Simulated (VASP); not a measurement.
Runs of VASP 6.6.1 on ZrOs. It takes space group Pm-3m (No. 221, cubic). Conventional cell: a = 3.263 Å, b = 3.263 Å, c = 3.263 Å, α = 90.00°, β = 90.00°, γ = 90.00°. Around Os (site symmetry m-3m) lie 8 Zr at 2.83 Å. Zr (site symmetry m-3m) has 8 Os at 2.83 Å as nearest neighbours. 

```csv
task,level,potentials or basis,spin,cell,k mesh,cutoff (eV),smearing,optimiser,gap on the mesh (eV),pressure (GPa)
single point,PBE,"VASP PAW PBE potentials, release 64 (Os_pv, Zr_sv)",off,as given,8 × 8 × 8,520,gaussian 0.1 eV,-,none,3.9
single point,BLYP+D3(BJ),"VASP PAW PBE potentials, release 64 (Os_pv, Zr_sv)",off,as given,8 × 8 × 8,520,methfessel-paxton 0.2 eV,-,none,(a)
relaxation of cell and atoms,LDA,"VASP PAW LDA potentials, release 64 (Os_pv, Zr_sv)",off,relaxed,8 × 8 × 8,600,gaussian 0.1 eV,LBFGS,none,0.1
relaxation of the atoms,BLYP,"VASP PAW PBE potentials, release 64 (Os, Zr_sv)","SOC, no magnetisation","atoms relaxed from: atoms moved at random, drawn with an rms of 0.02 Å",6 × 6 × 6,520,gaussian 0.01 eV,-,-,14.1
```

Estimate the missing entries.

(a) -1.6.

Caveats: the PAW data sets were made with another functional, which shifts forces and pressure a little (some runs); pairwise dispersion overbinds metals, which lowers pressure and volume (some runs).

A k mesh can miss the band edges, and rows without SOC leave out spin-orbit coupling on Os, Zr.

A gap of «none» marks a metal or a gap under the smearing width.

The runs don't all hold the same shells in valence.

Wall-clock times with 2 atoms in the input: BLYP+D3(BJ) single point, 18 s; PBE single point, 28 s; LDA cell relaxation, 2.8 min; BLYP relaxation with spin-orbit coupling, 8 min. They ran on one MPI rank of Intel Xeon Platinum 8488C (Sapphire Rapids). Launch command of the longest: `mpirun -np 1 vasp_ncl > vasp.out`. This isn't a like-for-like benchmark. The hosts were shared, so the times are rough.
